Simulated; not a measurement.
All cells below were computed with PBE (plane-wave PAW, no spin polarisation, atoms fixed as given).

**Question.** Rank them by the largest positive Bader charge, smallest first.
A.
ZrGa2 (420 eV, 8×8×8 mesh on the cell that ran, as a rule the primitive one, fermi-dirac 0.1 eV)
```
Ga Zr
1.0
     0.00000    4.02098    0.00000
     6.49055   -2.01049    0.00000
     0.00000    0.00000   -4.15085
Ga Zr
4 2
Direct
  0.00000 0.00000 0.00000
  0.17600 0.35200 0.50000
  0.82400 0.64800 0.50000
  0.50000 0.00000 0.50000
  0.35100 0.70200 0.00000
  0.64900 0.29800 0.00000
```
B.
Bi2O3 (420 eV, 6×6×6 mesh on the cell that ran, as a rule the primitive one, fermi-dirac 0.0792 eV)
Space group Pn-3m:1 (No. 224). a = 5.539 Å, b = 5.539 Å, c = 5.539 Å, α = 90.00°, β = 90.00°, γ = 90.00°
| atom | site | symmetry | x | y | z |
| --- | --- | --- | --- | --- | --- |
| Bi | 4c | .-3m | 0.7500 | 0.7500 | 0.7500 |
| O | 6d | -42.m | 0.0000 | 0.5000 | 0.5000 |
C.
NbPd3 (420 eV, 10×10×10 mesh on the cell that ran, as a rule the primitive one, fermi-dirac 0.1 eV)
```
Nb Pd
1.0
     0.00000    3.92554    0.00000
     3.92554    0.00000    0.00000
     1.96277    1.96277   -3.98753
Nb Pd
1 3
Direct
  0.00000 0.00000 0.00000
  0.75000 0.25000 0.50000
  0.25000 0.75000 0.50000
  0.50000 0.50000 0.00000
```

**Answer.** A (+1.11 e), C (+1.40 e), B (+1.73 e).

Origins: Bi2O3, a database entry at a rescaled volume; NbPd3, a database entry at a rescaled volume; ZrGa2, a database entry at a rescaled volume. Caveats for one or more cells: many states at the Fermi level without spin polarisation, so a magnetic state may lie lower.

Run times: 3 timed runs behind this (inputs of 4 to 10 atoms) took 56 s to 2.2 min of wall time each, on one thread of Intel Xeon Platinum 8375C (Ice Lake), where recorded. Some hosts were shared with other jobs. The program was a development build.
